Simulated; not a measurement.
**LaCuS2 — coordination and ³³S quadrupole coupling**

Cell: a Materials Project structure (computed, not necessarily an observed phase).

Space group P2_1/c (No. 14); a = 6.5934, b = 7.2991, c = 6.9393 Å, β = 97.93°.

```csv
site,Wyckoff,site symmetry,x,y,z
La,4e,1,0.1887,0.0531,0.8001
Cu,4e,1,0.5695,0.3359,0.0464
S9,4e,1,0.9067,0.2740,0.0010
S13,4e,1,0.5865,0.8838,0.7760
```

One atom of each set is listed.

Level of theory: DFT, PBE, plane waves and PAW, scalar-relativistic, 420 eV cutoff, Γ-centred 5×4×4 k-points, Fermi–Dirac smearing 0.02 eV.

Q(³³S) = -69.40 mb.

Question: Rank these S sites by |C_Q|, smallest first.
A. S13: 3 Cu at 2.34–2.59 Å; also 3 La at 2.92–3.14 Å
B. S9: 1 Cu at 2.33 Å; also 4 La at 2.87–2.95 Å

Answer: B (8.61 MHz, η = 0.55), A (14.8 MHz, η = 0.40).

At S9 V_zz points along its bond to Cu (within 8°). Like point charges on the first shell alone (each adding as 1/d³) would give the same order.

Cost: the run behind this (16 atoms in its input) took 37 s (wall time) on one thread of AMD EPYC 9R45 (Zen 5). Command: `dft run input.yaml --threads 1 --pin off --max-ram 2560MiB --backend cpu --events-out ev --progress --plain --runs-dir out`. The host was shared, and the program was a development build.
